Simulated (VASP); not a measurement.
Runs of VASP 6.6.1 on CaNi2. It takes space group Fd-3m (No. 227, cubic). The conventional cell has a = 7.125 Å, b = 7.125 Å, c = 7.125 Å, α = 90.00°, β = 90.00°, γ = 90.00°. Ni (site symmetry -3m) has 6 Ni at 2.52 Å as nearest neighbours. Ca (site symmetry -43m) has 12 Ni at 2.95 Å and 4 Ca at 3.09 Å as nearest neighbours. The cell is a database's computed one.

| task | level | cell | cutoff (eV) | gap on the mesh (eV) | pressure (GPa) | moment (μB) | relaxed volume (Å³/atom) |
| --- | --- | --- | --- | --- | --- | --- | --- |
| relaxation of cell and atoms | BLYP | relaxed | 600 | none | 0.1 | 0.00 | 16.24 |
| single point | PBEsol | Fd-3m, 14.7 Å³/atom | 520 | none | 0.3 | 0.00 | - |
| single point | BLYP | Fd-3m, 16.2 Å³/atom | 520 | none | 0.3 | 0.00 | - |
| relaxation of cell and atoms | PBEsol | relaxed | 600 | none | 0.0 | 0.00 | (a) |

Alike in all rows: potentials or basis VASP PAW PBE potentials, release 64 (Ni, Ca_sv); spin collinear, typed start; k mesh 7 × 7 × 7; smearing fermi-dirac 0.05 eV.

Question: Estimate the missing entries.

Answer: (a) 14.74.

Caveats: the PAW data sets were made with another functional, which shifts forces and pressure a little.

A gap of «none» marks a metal or a gap under the smearing width.

Runs at the PBE level aren't shown here.

Wall time of the runs with 6 atoms in the input: BLYP single point, 3.9 min; PBEsol single point, 4 min; PBEsol cell relaxation, 5 min; BLYP cell relaxation, 12 min. They ran on one MPI rank of Intel Xeon 6975P-C (Granite Rapids). Launch command: `mpirun -np 1 vasp_std > vasp.out`. The times give a sense of scale, and aren't a controlled comparison. The hosts were shared with other jobs.
